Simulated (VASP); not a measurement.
BP: single point with PBE

Crystal: BP.

```xyz
4
Lattice="3.1883 0.0000 0.0000 -1.5942 2.7612 0.0000 0.0000 0.0000 5.2901" Properties=species:S:1:pos:R:3 pbc="T T T"
B     1.5942    0.9204    2.6472
B     0.0000    1.8408    0.0022
P     1.5942    0.9204    5.1267
P     0.0000    1.8408    2.4816
```

Measurements of this composition are mostly on another form, of space group No. 216.

The cell isn't the ideal one: all P atoms moved +0.500 Å, as atom 3 along Cartesian [0 0 1].

```
Program                : VASP 6.6.1
Task                   : single point
Functional             : PBE
Potentials or basis    : VASP PAW PBE potentials, release 64 (B, P)
Cutoff                 : 520 eV
k mesh                 : 12 × 12 × 6
Occupations            : gaussian, width 0.05 eV
Spin                   : no spin polarisation
Dipole correction      : no
Further INCAR settings : ALGO = Fast; EDIFF = 1e-06; NBANDS = 16
```

| Property | Result |
| --- | --- |
| Pressure | 11.6 GPa |
| Largest force | 2.069 eV/Å |
| Band gap on the k mesh | none (metal or under the smearing width) |

Forces on the atoms (eV/Å):
```
B    0.000  0.000  2.069
B    0.000  0.000  2.069
P    0.000  0.000 -2.069
P    0.000  0.000 -2.069
```

Stress tensor (GPa, compression positive):
```
12.60  0.00  0.00
 0.00 12.60  0.00
 0.00  0.00  9.67
```

Levels at points of the mesh, in eV from the Fermi level:
```csv
k point,band 5,band 6,band 7,band 8,band 9,band 10,band 11,band 12
"(0.00, 0.00, 0.00)",-3.75,-2.42,-2.42,0.34,2.08,2.28,2.28,3.33
"(0.50, 0.00, 0.00)",-5.97,-5.90,-4.36,-3.48,-0.17,2.75,3.26,5.57
"(0.00, 0.00, 0.50)",-3.16,-3.16,-3.16,-3.16,2.79,2.79,3.05,3.05
"(0.50, 0.00, 0.50)",-5.23,-5.23,-2.38,-2.38,-0.06,-0.06,1.59,1.59
```

It took 18 s on 1 thread of Intel(R) Xeon(R) 6975P-C (Granite Rapids) (shared host), peak memory 0.17 GiB.

Caveat: forces of over 1 eV/Å show positions far from the minimum, so gaps and moduli don't describe the material at rest.
